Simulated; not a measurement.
**An elastic constant from a strain scan in Ti2C**

Method: DFT PBEsol, scalar-relativistic, plane waves, PAW. The runs took a 420 eV cutoff, a Γ-centred 18×18×18 mesh and Gaussian smearing (0.15 eV). No spin polarisation. Energies are free energies at this smearing, counted from the undisturbed cell; pressure is positive in compression.

Zero of the scan (relaxed at this level; it needn't be the usual structure):

```xyz
3
Lattice="1.5264 0.8813 4.7727 -1.5264 0.8813 4.7727 0.0000 -1.7625 4.7727" Properties=species:S:1:pos:R:3 pbc="T T T"
Ti    0.0000    0.0000    3.5197
Ti    0.0000    0.0000   10.7986
C     0.0000    0.0000    7.1591
```

The cell is strained by ε times the Voigt pattern (0, 1, 0, 0, 0, 0) (xx, yy, zz, yz, xz, xy; engineering shear) with fractional coordinates fixed. The cell holds 3 atoms in V0 = 38.52 Å³. The stress column is τ = (1/V0) dE/dε, got from the stress tensor σ (compression positive) at each point as −det(1 + εP) σ : P(1 + εP)⁻¹, with P the pattern as a tensor.

| ε | ΔE (meV/atom) | τ (GPa) |
| --- | --- | --- |
| -0.0400 | 25.939 | -16.825 |
| -0.0300 | 14.307 | -12.248 |
| -0.0200 | 6.239 | -7.927 |
| 0.0000 | 0.000 | -0.021 |
| 0.0100 | 1.440 | 3.580 |
| 0.0300 | 12.538 | 10.124 |
| 0.0400 | ? | ? |

**Question.** Which combination of elastic constants does this scan measure, and how large is it?

**Answer.** For small ε, τ = τ0 + Kε with K = pᵀCp, which for this pattern is C22 in the Cartesian frame shown. The parabola through τ at ε = -0.0200, 0 and 0.0100 has slope K = 372 GPa at zero. The energies per cell, E = NΔE, of the same two points give K = 2[E(ε₊)/ε₊ − E(ε₋)/ε₋]/[(ε₊ − ε₋)V0] = 379 GPa, in agreement. These are clamped-ion values.

**Question.** Predict the withheld row at ε = 0.0400 from the harmonic law, and compare.

**Answer.** ΔE = V0(τ0 ε + Kε²/2)/N = 23.774 meV/atom and τ = 14.85 GPa. The calculation gives 21.852 meV/atom and 13.08 GPa: the energy lies 8 % below the harmonic value, as bonds soften when stretched.

Forces appear on the atoms along this scan, and letting them relax would lower the energy and soften the response. In a metal these slopes depend on the k mesh and the smearing.

Timing: 7 of the runs behind this (PBEsol single point; inputs of 3 atoms) needed 13 s to 1.8 min of wall time each (median 1.7 min), on 1 to 2 threads of Arm Neoverse V2 or Intel Xeon at 2.5 GHz (Skylake/Cascade Lake). Launch command of the longest: `dft run input.yaml --threads 1 --pin off --max-ram 2560MiB --backend cpu --events-out ev --progress --plain --runs-dir out`. The hosts were shared with other jobs. The program was a development build.
